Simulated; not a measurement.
**TiPd under changes of volume**

One of the cells (15.313 Å³/atom); the others are scaled copies at fixed shape and fractional positions:

```
Pd Ti
1.0
     2.81471    0.00000    0.00000
     0.00000    2.81471    0.00000
     0.00000    0.00000    3.86576
Pd Ti
1 1
Direct
  0.50000 0.50000 0.50000
  0.00000 0.00000 0.00000
```

The cell comes from a database or a generator and needn't be the stable form of this composition.

```yaml
Program: an electronic-structure code
Functional: LDA
Potentials_or_basis: built-in PAW
Cutoff: "420 eV (not typed: the program's choice for these potentials)"
k_mesh: 9 × 9 × 7
Occupations: fermi-dirac, width 0.05 eV
Spin: no spin polarisation
```

| volume (Å³/atom) | energy over the lowest point (meV/atom) | pressure (GPa) |
| --- | --- | --- |
| 14.395 | 0.00 | 1.6 |
| 14.701 | ? | ? |
| 15.007 | 9.24 | -5.9 |
| 15.313 | 23.80 | -9.1 |
| 15.620 | 44.02 | -11.9 |
| 15.926 | 69.27 | -14.4 |
| 16.232 | 98.98 | -16.6 |

Problem. What does the run at 14.701 Å³/atom give?

Solution. Energy over the lowest point 1.05 meV/atom; pressure -2.4 GPa.

Worked out: A Birch-Murnaghan fit of order 3 (a polynomial in V^(-2/3)) to the other rows has its minimum at 14.50 Å³/atom with B0 = V·E''(V) = 190 GPa and B' = 4.5 at fixed shape and positions, which overstates the stiffness. It gives 1.06 meV/atom at 14.701 Å³/atom, against the run's 1.05, and -dE/dV = -2.5 GPa, against -2.4.

Energies are extrapolated to zero smearing.

Caveats: the PAW data sets come from PBE, with cores solved anew for the run's functional, which leaves a small shift of forces and pressure.

Run times: 7 timed runs behind this (LDA single point; inputs of 2 atoms) took 1.7 to 2.9 s of wall time each (median 1.9 s), on one thread of Intel Xeon at 2.3 GHz. Launch command: `dft run input.yaml --threads 1 --pin off --max-ram 3584MiB --backend cpu --events-out ev --progress --plain --runs-dir out`. The hosts were shared, so the times are rough. The program was a development build.
